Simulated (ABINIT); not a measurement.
# TiMo (Cmmm) in ABINIT: equation of state

How stiff is TiMo in PBE, and what volume does it want? The cell is scaled to several volumes.

All numbers are computed with ABINIT 10.8.3 (patched build); they aren't measurements. Logs are shortened: lines on timing, memory, paths and dates and some standing lists are left out, and cuts for length are marked. The log counts tension as positive stress, the text compression.

### 1 Starting point

It takes space group Cmmm (No. 65, orthorhombic). The conventional cell has a = 3.187 Å, b = 4.721 Å, c = 4.251 Å, α = 90.00°, β = 90.00°, γ = 90.00°. Around Mo (site symmetry mmm) lie 4 Ti at 2.66 Å and 4 Mo at 2.85 Å. Ti (site symmetry mmm) is surrounded by 4 Mo at 2.66 Å and 4 Ti at 2.85 Å.

The cell comes from a database or a generator and needn't be the stable form of this composition.

### 2 Equation of state, PBE

The input, run.abi:

```
ndtset 7
getwfk -1
scalecart1 3*0.9795861087
scalecart2 3*0.9864848297
scalecart3 3*0.9932883884
scalecart4 3*1.0000000000
scalecart5 3*1.0066227096
scalecart6 3*1.0131594038
scalecart7 3*1.0196128224

pp_dirpath "./"
pseudos "Mo.GGA_PBE-JTH.xml, Ti.GGA_PBE-JTH.xml"

acell 5.3819279683 5.3819279683 8.0326994735
rprim
     0.5595419815    -0.8288020095     0.0000000000
     0.5595419815     0.8288020095     0.0000000000
     0.0000000000     0.0000000000     1.0000000000
ntypat 2
znucl 42 22
natom 2
typat 1 2
xred
     0.0000000000     0.0000000000     0.0000000000
     0.5000000000     0.5000000000     0.5000000000
chkprim 0
chksymtnons 0
tolsym 1.0e-6

ecut 15.0
pawecutdg 30.0
pawxcdev 0

kptopt 1
ngkpt 10 10 6
nshiftk 1
shiftk 0.0 0.0 0.0

ixc 11

nband 17
occopt 3
tsmear 0.00183747

nstep 100
tolvrs 1.0e-9

iomode 3
prtwf 1
prtden 0
prteig 0
prtebands 0
```

Potentials or basis: JTH PAW PBE v2.0.

Started as:

```console
abinit run.abi > log 2>&1
```

run.abo:

```text
.Version 10.8.3 of ABINIT
 DATASET    1 : space group Cm m m (# 65); Bravais oC (1-face-center ortho.)
================================================================================
 Values of the parameters that define the memory need for DATASET  1.
     intxc =       0    ionmov =       0      iscf =      17    lmnmax =      18
     lnmax =       6     mgfft =      30  mpssoang =       3    mqgrid =    3001
     natom =       2  nloc_mem =       2    nspden =       1   nspinor =       1
    nsppol =       1      nsym =       8    n1xccc =       1    ntypat =       2
    occopt =       3   xclevel =       2
       mpw =         582          nfft =       12000          nkpt =         124
 PAW method is used; the additional fine FFT grid is defined by:
   mgfftf=        40    nfftf =     29160
================================================================================
================================================================================
[... 71 lines left out ...]
 DATASET    7 : space group Cm m m (# 65); Bravais oC (1-face-center ortho.)
================================================================================
 Values of the parameters that define the memory need for DATASET  7.
     intxc =       0    ionmov =       0      iscf =      17    lmnmax =      18
     lnmax =       6     mgfft =      30  mpssoang =       3    mqgrid =    3001
     natom =       2  nloc_mem =       2    nspden =       1   nspinor =       1
    nsppol =       1      nsym =       8    n1xccc =       1    ntypat =       2
    occopt =       3   xclevel =       2
       mpw =         664          nfft =       12000          nkpt =         124
 PAW method is used; the additional fine FFT grid is defined by:
   mgfftf=        45    nfftf =     40500
================================================================================
================================================================================

--------------------------------------------------------------------------------
------------- Echo of variables that govern the present computation ------------
--------------------------------------------------------------------------------
 -outvars: echo values of preprocessed input variables --------
            acell      5.3819279683E+00  5.3819279683E+00  8.0326994735E+00 Bohr
              amu      9.59400000E+01  4.78800000E+01
          chkprim           0
      chksymtnons           0
             ecut      1.50000000E+01 Hartree
           getwfk          -1
                       outvar_i_n : Printing only first  50 k-points.
              ixc          11
           jdtset        1    2    3    4    5    6    7
                       outvar_i_n : Printing only first  50 k-points.
         kptrlatt       10    0    0      0   10    0      0    0    6
          kptrlen1     4.72123249E+01
          kptrlen2     4.75448170E+01
          kptrlen3     4.78727227E+01
          kptrlen4     4.81961968E+01
          kptrlen5     4.85153863E+01
          kptrlen6     4.88304301E+01
          kptrlen7     4.91414603E+01
            natom           2
            nband          17
           ndtset           7
            ngfft          20      20      30
          ngfftdg1         27      27      40
          ngfftdg2         30      30      40
          ngfftdg3         30      30      40
          ngfftdg4         30      30      40
          ngfftdg5         30      30      40
          ngfftdg6         30      30      45
          ngfftdg7         30      30      45
             nkpt         124
            nstep         100
             nsym           8
           ntypat           2
                       prtocc : prtvol=0, do not print more k-points.
           occopt           3
        pawecutdg      3.00000000E+01 Hartree
         pawxcdev           0
           prtden           0
        prtebands           0
           prteig           0
            rprim1     5.4811955231E-01 -8.1188293537E-01  0.0000000000E+00
                       5.4811955231E-01  8.1188293537E-01  0.0000000000E+00
                       0.0000000000E+00  0.0000000000E+00  9.7958610870E-01
            rprim2     5.5197967633E-01 -8.1760060920E-01  0.0000000000E+00
                       5.5197967633E-01  8.1760060920E-01  0.0000000000E+00
                       0.0000000000E+00  0.0000000000E+00  9.8648482970E-01
            rprim3     5.5578655305E-01 -8.2323941232E-01  0.0000000000E+00
                       5.5578655305E-01  8.2323941232E-01  0.0000000000E+00
                       0.0000000000E+00  0.0000000000E+00  9.9328838840E-01
            rprim4     5.5954198150E-01 -8.2880200950E-01  0.0000000000E+00
                       5.5954198150E-01  8.2880200950E-01  0.0000000000E+00
                       0.0000000000E+00  0.0000000000E+00  1.0000000000E+00
            rprim5     5.6324766555E-01 -8.3429092452E-01  0.0000000000E+00
                       5.6324766555E-01  8.3429092452E-01  0.0000000000E+00
                       0.0000000000E+00  0.0000000000E+00  1.0066227096E+00
            rprim6     5.6690522038E-01 -8.3970854981E-01  0.0000000000E+00
                       5.6690522038E-01  8.3970854981E-01  0.0000000000E+00
                       0.0000000000E+00  0.0000000000E+00  1.0131594038E+00
            rprim7     5.7051617901E-01 -8.4505715612E-01  0.0000000000E+00
                       5.7051617901E-01  8.4505715612E-01  0.0000000000E+00
                       0.0000000000E+00  0.0000000000E+00  1.0196128224E+00
          spgroup          65
           tolsym      1.00000000E-06
           tolvrs      1.00000000E-09
           tsmear      1.83747000E-03 Hartree
            typat      1  2
           useylm           1
                       outvars : Printing only first  50 k-points.
           xangst1     0.0000000000E+00  0.0000000000E+00  0.0000000000E+00
                       1.5610409933E+00  0.0000000000E+00  2.0819738669E+00
           xangst2     0.0000000000E+00  0.0000000000E+00  0.0000000000E+00
                       1.5720346019E+00  0.0000000000E+00  2.0966361378E+00
           xangst3     0.0000000000E+00  0.0000000000E+00  0.0000000000E+00
                       1.5828765625E+00 -1.0485152093E-16  2.1110961544E+00
           xangst4     0.0000000000E+00  0.0000000000E+00  0.0000000000E+00
                       1.5935719988E+00 -2.7057689543E-17  2.1253607503E+00
           xangst5     0.0000000000E+00  0.0000000000E+00  0.0000000000E+00
                       1.6041257634E+00 -2.8793234032E-17  2.1394363973E+00
           xangst6     0.0000000000E+00  0.0000000000E+00  0.0000000000E+00
                       1.6145424562E+00  0.0000000000E+00  2.1533292306E+00
           xangst7     0.0000000000E+00  0.0000000000E+00  0.0000000000E+00
                       1.6248264434E+00  0.0000000000E+00  2.1670450732E+00
            xcart1     0.0000000000E+00  0.0000000000E+00  0.0000000000E+00
                       2.9499399486E+00  0.0000000000E+00  3.9343604098E+00
            xcart2     0.0000000000E+00  0.0000000000E+00  0.0000000000E+00
                       2.9707148580E+00  0.0000000000E+00  3.9620680861E+00
            xcart3     0.0000000000E+00  0.0000000000E+00  0.0000000000E+00
                       2.9912031942E+00 -1.9814065845E-16  3.9893935573E+00
            xcart4     0.0000000000E+00  0.0000000000E+00  0.0000000000E+00
                       3.0114146397E+00 -5.1131622837E-17  4.0163497368E+00
            xcart5     0.0000000000E+00  0.0000000000E+00  0.0000000000E+00
                       3.0313583643E+00 -5.4411326600E-17  4.0429488547E+00
            xcart6     0.0000000000E+00  0.0000000000E+00  0.0000000000E+00
                       3.0510430609E+00  0.0000000000E+00  4.0692025047E+00
            xcart7     0.0000000000E+00  0.0000000000E+00  0.0000000000E+00
                       3.0704769802E+00  0.0000000000E+00  4.0951216908E+00
             xred      0.0000000000E+00  0.0000000000E+00  0.0000000000E+00
                       5.0000000000E-01  5.0000000000E-01  5.0000000000E-01
            znucl       42.00000   22.00000

================================================================================

 chkinp: Checking input parameters for consistency, jdtset=   1.

 chkinp: Checking input parameters for consistency, jdtset=   2.
[... 40 lines left out ...]
 getcut: wavevector=  0.0000  0.0000  0.0000  ngfft=  27  27  40
         ecut(hartree)=     30.000   => boxcut(ratio)=   2.00031

--- Pseudopotential description ------------------------------------------------
- pspini: atom type   1  psp file is ./Mo.GGA_PBE-JTH.xml
 Pseudopotential format is: paw10
 basis_size (lnmax)=  6 (lmn_size= 18), orbitals=   0   0   1   1   2   2
 Spheres core radius: rc_sph= 2.20740211
 Shapefunction is SIN type: shapef(r)=[sin(pi*r/rshp)/(pi*r/rshp)]**2
 Radius for shape functions =  1.91008465
 Compensation charge density is not taken into account in XC energy/potential

- pspini: atom type   2  psp file is ./Ti.GGA_PBE-JTH.xml
 Pseudopotential format is: paw10
 basis_size (lnmax)=  6 (lmn_size= 18), orbitals=   0   0   1   1   2   2
 Spheres core radius: rc_sph= 2.30802695
 Shapefunction is BESSEL type: shapef(r,l)=aa(1,l)*jl(q(1,l)*r)+aa(2,l)*jl(q(2,l)*r)
 Radius for shape functions =  2.01037111
 Compensation charge density is not taken into account in XC energy/potential

   1.38326944E+03                                ecore*ucvol(ha*bohr**3)
--------------------------------------------------------------------------------

================================================================================

--- !BeginCycle
iteration_state: {dtset: 1, }
solver: {iscf: 17, nstep: 100, nline: 4, wfoptalg: 10, }
tolerances: {tolvrs: 1.00E-09, }
...
[... 1262 lines left out ...]
-Cartesian components of stress tensor (GPa)         [Pressure= -9.0841E+00 GPa]
- sigma(1 1)=  9.06743960E+00  sigma(3 2)=  0.00000000E+00
- sigma(2 2)=  1.00857214E+01  sigma(3 1)=  0.00000000E+00
- sigma(3 3)=  8.09917162E+00  sigma(2 1)=  0.00000000E+00

== END DATASET(S) ==============================================================
================================================================================

 -outvars: echo values of variables after computation  --------
            acell      5.3819279683E+00  5.3819279683E+00  8.0326994735E+00 Bohr
           etotal1    -1.2749847477E+02
           etotal2    -1.2749992137E+02
           etotal3    -1.2750075060E+02
           etotal4    -1.2750101517E+02
           etotal5    -1.2750076860E+02
           etotal6    -1.2750005249E+02
           etotal7    -1.2749891881E+02
            fcart1    -0.0000000000E+00 -0.0000000000E+00 -0.0000000000E+00
                      -0.0000000000E+00 -0.0000000000E+00 -0.0000000000E+00
            fcart2    -0.0000000000E+00 -0.0000000000E+00 -0.0000000000E+00
                      -0.0000000000E+00 -0.0000000000E+00 -0.0000000000E+00
            fcart3    -0.0000000000E+00 -0.0000000000E+00 -0.0000000000E+00
                      -0.0000000000E+00 -0.0000000000E+00 -0.0000000000E+00
            fcart4    -0.0000000000E+00 -0.0000000000E+00 -0.0000000000E+00
                      -0.0000000000E+00 -0.0000000000E+00 -0.0000000000E+00
            fcart5    -0.0000000000E+00 -0.0000000000E+00 -0.0000000000E+00
                      -0.0000000000E+00 -0.0000000000E+00 -0.0000000000E+00
[... 38 lines left out ...]
                       0.0000000000E+00  0.0000000000E+00  0.0000000000E+00
           xangst1     0.0000000000E+00  0.0000000000E+00  0.0000000000E+00
                       1.5610409933E+00  0.0000000000E+00  2.0819738669E+00
           xangst2     0.0000000000E+00  0.0000000000E+00  0.0000000000E+00
                       1.5720346019E+00  0.0000000000E+00  2.0966361378E+00
           xangst3     0.0000000000E+00  0.0000000000E+00  0.0000000000E+00
                       1.5828765625E+00 -1.0485152093E-16  2.1110961544E+00
           xangst4     0.0000000000E+00  0.0000000000E+00  0.0000000000E+00
                       1.5935719988E+00 -2.7057689543E-17  2.1253607503E+00
           xangst5     0.0000000000E+00  0.0000000000E+00  0.0000000000E+00
                       1.6041257634E+00 -2.8793234032E-17  2.1394363973E+00
           xangst6     0.0000000000E+00  0.0000000000E+00  0.0000000000E+00
                       1.6145424562E+00  0.0000000000E+00  2.1533292306E+00
           xangst7     0.0000000000E+00  0.0000000000E+00  0.0000000000E+00
                       1.6248264434E+00  0.0000000000E+00  2.1670450732E+00
             xred      0.0000000000E+00  0.0000000000E+00  0.0000000000E+00
                       5.0000000000E-01  5.0000000000E-01  5.0000000000E-01
 Calculation completed.
```

Run time: 9.1 min. Hardware: 1 thread of Intel Xeon at 2.50GHz (Skylake/Cascade Lake), shared host; peak memory 0.17 GiB.

What came out:

```yaml
Equilibrium_volume: 15.99 Å³/atom
Bulk_modulus_at_fixed_shape_and_positions: 174 GPa
Pressure_derivative_of_the_bulk_modulus: 3.8
```

Energy against volume, from the lowest point:
| volume (Å³/atom) | energy (meV/atom) |
| --- | --- |
| 15.030 | 34.56 |
| 15.350 | 14.88 |
| 15.669 | 3.60 |
| 15.989 | 0.00 |
| 16.309 | 3.35 |
| 16.629 | 13.10 |
| 16.948 | 28.52 |

Caveat: pressures at fixed basis lie under the slope of the energies; the cell was scaled at fixed shape and fractional positions, which overstates the stiffness of a crystal with free parameters, most of all of layers and chains.
